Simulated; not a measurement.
Set up this calculation, as the native input.

| Quantity | Value |
| --- | --- |
| Task | relaxation of cell and atoms |
| Functional | PBEsol |
| Potentials or basis | built-in PAW |
| Cutoff | 420 eV (not typed: the program's choice for these potentials) |
| k mesh | 7 × 7 × 7 |
| Occupations | fermi-dirac, width 0.05 eV |
| Spin | no spin polarisation |

Crystal: YSi.

```xyz
4
Lattice="2.1433 -5.2838 0.0000 2.1433 5.2838 0.0000 0.0000 0.0000 3.8337" Properties=species:S:1:pos:R:3 pbc="T T T"
Y     2.1433   -3.7977    0.9584
Y     2.1433    3.7977    2.8752
Si    2.1433   -0.7981    0.9584
Si    2.1433    0.7981    2.8752
```

The cell is a database's computed one.

These files were run (other wordings do the same):

input.yaml

```yaml
crystal:
  lattice:
    - [2.1432990152, -5.2837738283, 0.0]
    - [2.1432990152, 5.2837738283, 0.0]
    - [0.0, 0.0, 3.83365494]
  atoms:
    - { symbol: "Y", position: [0.85937218, 0.14062782, 0.25] }
    - { symbol: "Y", position: [0.14062782, 0.85937218, 0.75] }
    - { symbol: Si, position: [0.57552388, 0.42447612, 0.25] }
    - { symbol: Si, position: [0.42447612, 0.57552388, 0.75] }
hamiltonian:
  xc: pbesol
  pseudopotentials: { kind: paw }
kpoints:
  mp_grid: { grid: [7, 7, 7] }
scf:
  occupations: { method: fermi_dirac, width: 0.05 }
output:
  forces: true
  stress: true
relax:
  f_tol: 0.01
  max_steps: 40
  cell: { stress_tol: 0.05 }
```

Potentials or basis: built-in PAW.

The run is started by

```bash
$ dft run input.yaml --threads 2 --pin off --max-ram 5120MiB --backend cpu --events-out ev --progress --plain --runs-dir out
```

It gave:

```json
{"Relaxed volume": "21.07 Å³/atom", "Relaxed cell": "a = 5.639 Å, b = 5.639 Å, c = 3.812 Å, α = 90.00°, β = 90.00°, γ = 135.94°", "Space group after relaxing (to 0.05 Å)": "Cmcm (No. 63)", "Energy gained by relaxing": "5.8 meV/atom", "Ionic steps": "6", "Pressure after relaxing": "0.0 GPa", "Largest force after relaxing": "0.004 eV/Å"}
```

Caveat: the plane-wave basis is chosen anew once the cell has moved, so the energies of steps on either side of that aren't comparable; the PAW data sets come from PBE, with cores solved anew for the run's functional, which leaves a small shift of forces and pressure.

Wall time 49 s on 2 threads of Intel(R) Xeon(R) Processor @ 2.50GHz (Skylake/Cascade Lake), on a shared host, peak memory 0.45 GiB.
